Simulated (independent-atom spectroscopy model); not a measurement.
# Photoelectron survey of LiV₂O₅

Material: LiV₂O₅, density 3.127 g/cm³ (from a cell in the Crystallography Open Database). Peak areas are calculated for a homogeneous solid (computed cross sections, dipole angular factors, TPP-2M paths, tabulated binding energies of the elements, no chemical shifts). The TPP-2M gap parameter is set to 0, which shortens the paths if the solid is an insulator. Listed are full shells bound by more than 14 eV, with kinetic energy above 150 eV and area above 1 % of the strongest (a doublet is listed only if both partners pass the cuts on binding and kinetic energy, and then whole if its stronger partner passes 1 %); Auger lines and the 2s levels of N, O and F are left out, and shallow levels are bands in real solids.

Conditions: photon energy 1486.7 eV, 54.7° between source and analyser.

| binding energy (eV) | assignment | relative intensity |
| --- | --- | --- |
| 37.2 | V 3p | 18.7 |
| 66.3 | V 3s | 10.0 |
| 512.1 | V 2p3/2 | 86.5 |
| 519.8 | V 2p1/2 | 44.4 |
| 532.0 | O 1s | 100.0 |
| 626.7 | V 2s | 45.8 |

No peak is listed for Li: its lines are not excited, lie outside the range or fall under the cut.
